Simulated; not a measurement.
Crystal: SnPt.

```
CELL_PARAMETERS angstrom
4.10140 0.00000 0.00000
-2.05070 3.55192 0.00000
0.00000 0.00000 5.44050
ATOMIC_POSITIONS crystal
Pt 0.00000 0.00000 0.50000
Pt 0.00000 0.00000 0.00000
Sn 0.66667 0.33333 0.75000
Sn 0.33333 0.66667 0.25000
```

Base run:

```yaml
Program: an electronic-structure code
Functional: r2SCAN
Potentials_or_basis: built-in PAW
Cutoff: 500 eV
Density_cutoff: 2000 eV
k_mesh: 8 × 8 × 5
Occupations: fermi-dirac, width 0.05 eV
Spin: spin-orbit coupling, no magnetisation
```

Its results: band gap on the k mesh none (metal or under the smearing width); pressure 3.2 GPa.

Question: The run is repeated on the same cell with these changes: spin from spin-orbit coupling, no magnetisation to no spin polarisation; potential files from those of the base run to others of the same set. What comes out?

Answer: Band gap on the k mesh none (metal or under the smearing width); pressure 3.7 GPa.

Caveats: the PAW data sets come from PBE, with cores solved anew for the run's functional, which leaves a small shift of forces and pressure.

Not every run made on this cell is shown here.

Wall-clock times with 4 atoms in the input: r2SCAN band structure, 40 s; r2SCAN band structure with spin-orbit coupling, 4 min. They ran on 2 threads of Arm Neoverse N1. This isn't a like-for-like benchmark. The hosts were shared with other jobs. The program was a development build.
